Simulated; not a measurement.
ZnCl₂ (started from an entry of an open crystallographic database) at its r2SCAN+rVV10 geometry, run at 4 levels of theory. (Simulation; spin polarisation is off.)

The HSE06 input:
```yaml
crystal:
  lattice:
    - [1.7672691632, 1.0203333271, 5.8091231931]
    - [-1.7672691632, 1.0203333271, 5.8091231931]
    - [0.0, -2.0406666542, 5.8091231931]
  atoms:
    - { symbol: Zn, position: [0.0, 0.0, 0.0] }
    - { symbol: Cl, position: [0.2551240662, 0.2551240662, 0.2551240662] }
    - { symbol: Cl, position: [0.7448759338, 0.7448759338, 0.7448759338] }
kpoints:
  mp_grid: { grid: [6, 6, 6] }
  band_path:
    path:
      - [0.0, 0.0, 0.0]
      - [0.5, 0.5, 0.5]
      - [0.8127662971, 0.1872337029, 0.5]
      - [0.5, -0.1872337029, 0.1872337029]
      - [0.5, 0.0, 0.0]
      - [0.3436168514, -0.3436168514, 0.0]
      - [0.6563831486, 0.0, 0.3436168514]
      - [0.5, 0.0, 0.5]
      - [0.328125, 0.458333, 0.458333]
    npoints: 1
hamiltonian:
  xc: hse06
scf:
  occupations: { method: fixed }
  n_extra_bands: 4
output:
  forces: true
  stress: true
  eigenvalues: true
```

Main results, then, where recorded, the levels near the gap in eV from the Fermi energy (columns number the bands from 0), one row a point of the path (Γ, T, H₂, H₀, L, S₀, S₂, F, (0.328, 0.458, 0.458)):
```
Crystal: 3 atoms, lattice volume = 62.850 Å³
Symmetry: 12 space group operations
Space group: R-3m (ITA 166)
```
```
Basis set: ecut = 420 eV, 1219 PW (Γ), FFT grids on a1−a3, a2−a3, a3
k-points: 32 of 216
SCF 1 stopped early in 2 iterations: F = -5481.232697 eV  dr2 = 1.38e-4
Exchange kernel: α = 0.2500, screened, ω = 0.2079 Å⁻¹, Wigner–Seitz truncation, v(0) = 1046.1476 eV·Å³, q-mesh 6×6×6
SCF 2 stopped early in 6 iterations: F = -5482.798157 eV  dr2 = 1.93e-6
hybrid outer 1: dexx = +1.330e-2 eV, tail = 4.76e-5 eV
SCF 3 converged in 6 iterations: F = -5482.797441 eV  dr2 = 5.55e-11
hybrid outer 2: dexx = +9.666e-7 eV, tail = 1.67e-8 eV, Δε = 4.65e-3 eV, ΔF = 2.03e-3 eV/Å
Free energy (F): -5482.797441 eV
Fermi energy:    2.310228 eV
--- Forces (eV/Å), atoms counted from 1 ---
  atom   1  Zn      0.00000      0.00000      0.00000
  atom   2  Cl      0.00000      0.00000      0.03069
  atom   3  Cl      0.00000      0.00000    -0.03069
--- Stress (GPa, compression-positive) ---
        1.871612       0.000000       0.000000
        0.000000       1.871612       0.000000
        0.000000       0.000000       1.600075
  P = ⅓ Tr σ = 1.7811 GPa (17.811 kbar)
```
```tsv
band_9	band_10	band_11	band_12	band_13	band_14	band_15
-0.400	-0.193	-0.119	-0.119	5.852	7.980	10.797
-0.495	-0.495	-0.034	-0.034	6.969	8.115	11.021
-2.749	-2.226	-0.598	-0.527	7.129	9.765	10.695
-2.749	-2.226	-0.598	-0.527	7.129	9.765	10.695
-1.880	-1.677	-0.814	-0.313	6.632	9.163	11.066
-2.905	-2.274	-0.600	-0.542	7.152	9.952	10.638
-2.905	-2.274	-0.600	-0.542	7.152	9.952	10.638
-1.823	-1.556	-0.107	-0.100	5.965	8.474	9.964
-0.876	-0.768	-0.447	0.003	7.203	8.785	10.456
```

HSE06 gives an indirect gap of 5.85 eV, from k = (0.328, 0.458, 0.458) to Γ; the least direct gap is 5.97 eV at Γ.

Problem. Another run on the same cell gave
```
Basis set: ecut = 420 eV, 1219 PW (Γ), FFT grids on a1−a2, a2, −a2+a3
k-points: 32 of 216
SCF 1 stopped early in 2 iterations: F = -5481.232640 eV  dr2 = 1.45e-4
SCF 2 stopped early in 6 iterations: F = -5483.540826 eV  dr2 = 3.46e-6
hybrid outer 1: dexx = +2.409e-2 eV, tail = 7.49e-5 eV
SCF 3 converged in 5 iterations: F = -5483.539888 eV  dr2 = 8.11e-10
hybrid outer 2: dexx = +1.280e-6 eV, tail = 3.91e-8 eV, Δε = 4.14e-3 eV, ΔF = 2.00e-3 eV/Å
Free energy (F): -5483.539888 eV
Fermi energy:    1.759458 eV
--- Forces (eV/Å), atoms counted from 1 ---
  atom   1  Zn      0.00000      0.00000      0.00000
  atom   2  Cl      0.00000      0.00000      0.05813
  atom   3  Cl      0.00000      0.00000    -0.05813
--- Stress (GPa, compression-positive) ---
        1.594251       0.000000       0.000000
        0.000000       1.594251       0.000000
        0.000000       0.000000       1.354518
  P = ⅓ Tr σ = 1.5143 GPa (15.143 kbar)
```
```tsv
band_9	band_10	band_11	band_12	band_13	band_14	band_15
-0.396	-0.193	-0.123	-0.123	6.834	8.965	11.836
-0.495	-0.495	-0.036	-0.036	7.980	9.102	12.064
-2.801	-2.263	-0.616	-0.544	8.165	10.776	11.726
-2.801	-2.263	-0.616	-0.544	8.165	10.776	11.726
-1.912	-1.696	-0.842	-0.323	7.653	10.166	12.096
-2.963	-2.311	-0.618	-0.559	8.188	10.968	11.668
-2.963	-2.311	-0.618	-0.559	8.188	10.968	11.668
-1.844	-1.579	-0.111	-0.109	6.970	9.467	10.962
-0.889	-0.775	-0.456	0.003	8.225	9.782	11.484
```
Which level of theory gave it?

Solution. It is DDH-PBE0, judged by the exchange loop and the size of the gap (a near hybrid could fit too), on 6×6×6; the blocks that differ from the first input, but for the band path:
```yaml
crystal:
  # lattice and atoms as above
  host: atoms
hamiltonian:
  xc:
    exchange: pbe
    correlation: pbe
    exx: { coeff: inverse_dielectric }
```
With DDH-PBE0 the valence top lies at k = (0.328, 0.458, 0.458) and the conduction bottom at Γ, 6.83 eV higher; the smallest vertical gap, at Γ, is 6.96 eV. The mean pressure at these positions is +1.5 GPa, compression counted positive. (The program warns that its thresholds are loose for a hybrid's stress.)

Problem. Another run on the same cell gave
```
Basis set: ecut = 420 eV, 1219 PW (Γ), FFT grids on a1−a3, a2−a3, a3
k-points: 32 of 216
SCF 1 stopped early in 2 iterations: F = -5481.232473 eV  dr2 = 1.08e-4
SCF 2 stopped early in 6 iterations: F = -5483.290620 eV  dr2 = 2.10e-6
hybrid outer 1: dexx = +1.763e-2 eV, tail = 4.87e-5 eV
SCF 3 converged in 5 iterations: F = -5483.289935 eV  dr2 = 5.40e-10
hybrid outer 2: dexx = +8.505e-7 eV, tail = 2.07e-8 eV, Δε = 3.06e-3 eV, ΔF = 1.04e-3 eV/Å
Free energy (F): -5483.289935 eV
Fermi energy:    1.919883 eV
--- Forces (eV/Å), atoms counted from 1 ---
  atom   1  Zn      0.00000      0.00000      0.00000
  atom   2  Cl      0.00000      0.00000      0.04167
  atom   3  Cl      0.00000      0.00000    -0.04167
--- Stress (GPa, compression-positive) ---
        1.736100       0.000000       0.000000
        0.000000       1.736100       0.000000
        0.000000       0.000000       1.498412
  P = ⅓ Tr σ = 1.6569 GPa (16.569 kbar)
```
```tsv
band_9	band_10	band_11	band_12	band_13	band_14	band_15
-0.402	-0.197	-0.119	-0.119	6.570	8.713	11.556
-0.499	-0.499	-0.033	-0.033	7.706	8.849	11.782
-2.777	-2.250	-0.609	-0.537	7.883	10.518	11.456
-2.777	-2.250	-0.609	-0.537	7.883	10.518	11.456
-1.902	-1.690	-0.830	-0.318	7.377	9.908	11.828
-2.936	-2.299	-0.611	-0.552	7.906	10.707	11.398
-2.936	-2.299	-0.611	-0.552	7.906	10.707	11.398
-1.837	-1.572	-0.109	-0.104	6.704	9.214	10.717
-0.888	-0.775	-0.453	0.003	7.945	9.525	11.212
```
Which level of theory gave it?

Solution. It is PBE0, judged by the exchange loop and the size of the gap (a near hybrid could fit too), on 6×6×6; the blocks that differ from the first input, but for the band path:
```yaml
hamiltonian:
  xc: pbe0
```
The PBE0 gap is indirect, 6.57 eV (k = (0.328, 0.458, 0.458) to Γ), below the direct gap of 6.69 eV at Γ. With the atoms held, the mean pressure is +1.7 GPa (compression positive). The stress of a hybrid is loosely converged here.

Problem. Another run on the same cell gave
```
Basis set: ecut = 500 eV, 1617 PW (Γ), FFT grids on a1−a3, a2−a3, a3
k-points: 32 of 216
SCF 1 stopped early in 3 iterations: F = -5496.737319 eV  dr2 = 1.88e-3
SCF 2 stopped early in 6 iterations: F = -5495.079552 eV  dr2 = 3.31e-6
hybrid outer 1: dexx = +8.902e-3 eV, tail = 3.02e-5 eV
SCF 3 converged in 5 iterations: F = -5495.079180 eV  dr2 = 1.33e-9
hybrid outer 2: dexx = +3.653e-7 eV, tail = 1.01e-8 eV, Δε = 6.40e-3 eV, ΔF = 1.13e-2 eV/Å
SCF 4 converged in 2 iterations: F = -5495.079180 eV  dr2 = 2.34e-10
hybrid outer 3: dexx = +1.380e-10 eV, tail = 6.27e-10 eV, Δε = 9.65e-5 eV, ΔF = 4.00e-5 eV/Å
Free energy (F): -5495.079180 eV
Fermi energy:    1.666700 eV
--- Forces (eV/Å), atoms counted from 1 ---
  atom   1  Zn      0.00000      0.00000      0.00000
  atom   2  Cl      0.00000      0.00000      0.09539
  atom   3  Cl      0.00000      0.00000    -0.09539
--- Stress (GPa, compression-positive) ---
        0.594201       0.000000       0.000000
        0.000000       0.594201       0.000000
        0.000000       0.000000       0.380721
  P = ⅓ Tr σ = 0.5230 GPa (5.230 kbar)
```
```tsv
band_9	band_10	band_11	band_12	band_13	band_14	band_15
-0.398	-0.190	-0.124	-0.124	7.028	9.145	12.008
-0.496	-0.496	-0.036	-0.036	8.168	9.300	12.246
-2.793	-2.262	-0.616	-0.544	8.305	10.904	11.924
-2.793	-2.262	-0.616	-0.544	8.305	10.904	11.924
-1.906	-1.699	-0.843	-0.324	7.785	10.314	12.228
-2.962	-2.309	-0.618	-0.559	8.327	11.100	11.871
-2.962	-2.309	-0.618	-0.559	8.327	11.100	11.871
-1.849	-1.577	-0.111	-0.105	7.080	9.642	11.064
-0.889	-0.778	-0.455	0.003	8.409	9.981	11.655
```
Which level of theory gave it?

Solution. It is r2SCAN0, judged by the exchange loop and the size of the gap (a near hybrid could fit too), on 6×6×6; the blocks that differ from the first input, but for the band path:
```yaml
hamiltonian:
  xc: r2scan0
```
r2SCAN0 gives an indirect gap of 7.03 eV, from k = (0.328, 0.458, 0.458) to Γ; the least direct gap is 7.15 eV at Γ. With the atoms held, the mean pressure is +0.5 GPa (compression positive). The stress of a hybrid is loosely converged here.

Totals of different functionals can't be compared.

Timing: 8 timed runs behind this (inputs of 3 atoms) took 3.6 s to 6.4 min of wall time each (median 2.5 min), on 2 threads (processor not recorded). Among them: PBE band structure, 3.6 s; r2SCAN+rVV10 relaxation, 37 s; HSE06 single point, 3.8 min; PBE0 single point, 4 min; r2SCAN0 single point, 6.4 min. Launch command: `dft run input.yaml --threads 2 --pin off --max-ram 2211MiB --backend cpu --events-out ev --progress --plain --runs-dir out`. Each time covers all that its run computed. The program was a development build.
